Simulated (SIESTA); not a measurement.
Write the native input for SIESTA 5.4.2 that does the following.

```yaml
Task: phonons
Functional: PBEsol
Potentials_or_basis: PseudoDojo 0.4 standard (PBEsol files)
Basis: DZP (energy shift 0.003 Ry; two zetas on semicore shells)
Grid_cutoff: 1200 Ry
Energy_shift: 0.003 Ry
k_mesh: 6 × 6 × 6
Occupations: fermi-dirac, width 0.05 eV
Spin: no spin polarisation
Displacement: 0.04 bohr
```

TaRu:

```
CELL_PARAMETERS angstrom
3.14785 0.00000 0.00000
0.00000 3.14785 0.00000
0.00000 0.00000 3.14785
ATOMIC_POSITIONS crystal
Ta 0.50000 0.50000 0.50000
Ru 0.00000 0.00000 0.00000
```

The cell isn't the ideal one: relaxed by the run before.

The input as run:

TaRu.fdf

```
SystemName                      TaRu
SystemLabel                     TaRu
NumberOfSpecies                 2
NumberOfAtoms                   2
%block ChemicalSpeciesLabel
  1  73 Ta
  2  44 Ru
%endblock ChemicalSpeciesLabel

LatticeConstant                 1.0 Ang
%block LatticeVectors
     3.1478490000     0.0000000000     0.0000000000
     0.0000000000     3.1478490000     0.0000000000
     0.0000000000     0.0000000000     3.1478490000
%endblock LatticeVectors
AtomicCoordinatesFormat         Fractional
%block AtomicCoordinatesAndAtomicSpecies
     0.5000000000     0.5000000000     0.5000000000  1  Ta
     0.0000000000     0.0000000000     0.0000000000  2  Ru
%endblock AtomicCoordinatesAndAtomicSpecies

%block kgrid.MonkhorstPack
    6   0   0  0.0
    0   6   0  0.0
    0   0   6  0.0
%endblock kgrid.MonkhorstPack
XC.Functional                   GGA
XC.Authors                      PBEsol
PAO.BasisSize                   DZP
PAO.EnergyShift                 0.003 Ry
Mesh.Cutoff                     1200 Ry
OccupationFunction              FD
ElectronicTemperature           0.05 eV
MaxSCFIterations                120
SCF.MustConverge                false
SCF.Mixer.Method                Pulay
SCF.Mixer.Weight                0.25
SCF.Mixer.History               8
SCF.DM.Tolerance                1.0e-05
SCF.H.Tolerance                 1.0e-04 eV
WriteForces                     true
Charge.Mulliken                 end
MD.TypeOfRun                    FC
FC.First                        1
FC.Last                         2
FC.Displacement                 0.04 Bohr
%block PAO.Basis
  Ta 5
  n=5 0 2
    3.138 0.000
  n=6 0 2
    7.687 0.000
  n=5 1 2
    3.782 0.000
  n=6 1 1
    7.687
  n=5 2 2
    7.138 0.000
  Ru 5
  n=4 0 2
    3.003 0.000
  n=5 0 2
    8.548 0.000
  n=4 1 2
    3.442 0.000
  n=5 1 1
    8.548
  n=4 2 2
    5.925 0.000
%endblock PAO.Basis
```

vibra.fdf

```
SystemLabel                     TaRu
NumberOfAtoms                   2
LatticeConstant                 1.0 Ang
%block LatticeVectors
     3.1478490000     0.0000000000     0.0000000000
     0.0000000000     3.1478490000     0.0000000000
     0.0000000000     0.0000000000     3.1478490000
%endblock LatticeVectors
AtomicCoordinatesFormat         NotScaledCartesianAng
%block AtomicCoordinatesAndAtomicSpecies
     1.5739245000     1.5739245000     1.5739245000 1 180.9479
     0.0000000000     0.0000000000     0.0000000000 2 101.0700
%endblock AtomicCoordinatesAndAtomicSpecies
SuperCell_1                     0
SuperCell_2                     0
SuperCell_3                     0
AtomicDispl                     0.04 Bohr
BandLinesScale                  ReciprocalLatticeVectors
%block BandLines
  1  0.0 0.0 0.0  \Gamma
%endblock BandLines
```

Potentials or basis: PseudoDojo 0.4 standard (PBEsol files), DZP (energy shift 0.003 Ry; two zetas on semicore shells).

Launch:

```console
$ siesta < TaRu.fdf > TaRu.out 2>&1
$ vibra < vibra.fdf > vibra.out
```

It gave:

- Highest phonon frequency at Γ, LO-TO splitting left out: 175 cm⁻¹

Wall time 15 min on 1 thread of AMD EPYC 9R45 96-Core Processor (Zen 5) (shared host), peak memory 0.6 GiB.
